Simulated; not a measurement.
Crystal: MnCl2 (Scacchite).

```
CELL_PARAMETERS angstrom
1.84300 1.06406 5.82333
-1.84300 1.06406 5.82333
0.00000 -2.12811 5.82333
ATOMIC_POSITIONS crystal
Mn 0.00000 0.00000 0.00000
Cl 0.75000 0.75000 0.75000
Cl 0.25000 0.25000 0.25000
```

Base run:

| Quantity | Value |
| --- | --- |
| Program | unnamed code |
| Functional | HSE06 form with a typed share of exact exchange |
| Potentials or basis | built-in PAW |
| Cutoff | 420 eV (not typed: the program's choice for these potentials) |
| k mesh | 5 × 5 × 5 |
| Occupations | fermi-dirac, width 0.05 eV |
| Spin | collinear spin, ferromagnetic start |
| Starting moments | [4.0, 0.0, 0.0] μB |

Its results: band gap on the k mesh 4.08 eV, indirect (least direct gap 4.16 eV); pressure -0.6 GPa; net moment 5.00 μB per cell; site moments Mn +4.53; Cl +0.08 μB; largest force 0.556 eV/Å.

Q: After a change of settings the same cell gave: band gap on the k mesh 4.34 eV, indirect (least direct gap 4.43 eV); pressure -0.7 GPa; net moment 5.00 μB per cell; site moments Mn +4.54; Cl +0.08 μB; largest force 0.565 eV/Å. Which change was it?
A. screening (1/å) from 0.4 to 0.15
B. screening (1/å) from 0.4 to 0.2
C. screening (1/å) from 0.4 to 0.3
D. screening (1/å) from 0.4 to 0.6

A: C.

Caveats: the magnetic or orbital state may not be the lowest; odd divisions of the mesh miss points on the zone boundary, where band edges often lie, so the gap on the mesh can be too wide; the cell's inner coordinates are idealised or old, which leaves forces on the atoms; a cell with one magnetic atom can't hold antiferromagnetic order, which such compounds often take; the PAW data sets come from PBE, with cores solved anew for the run's functional, which leaves a small shift of forces and pressure; the thresholds are loose for stress.

Run times: 6 timed runs behind this (inputs of 3 atoms) took 48 s to 1.9 min of wall time each (median 1.8 min), on 2 threads of Intel Xeon 6975P-C (Granite Rapids). Launch command: `dft run input.yaml --threads 2 --pin off --max-ram 5632MiB --backend cpu --events-out ev --progress --plain --runs-dir out`. The hosts were shared, so the times are rough. The program was a development build.
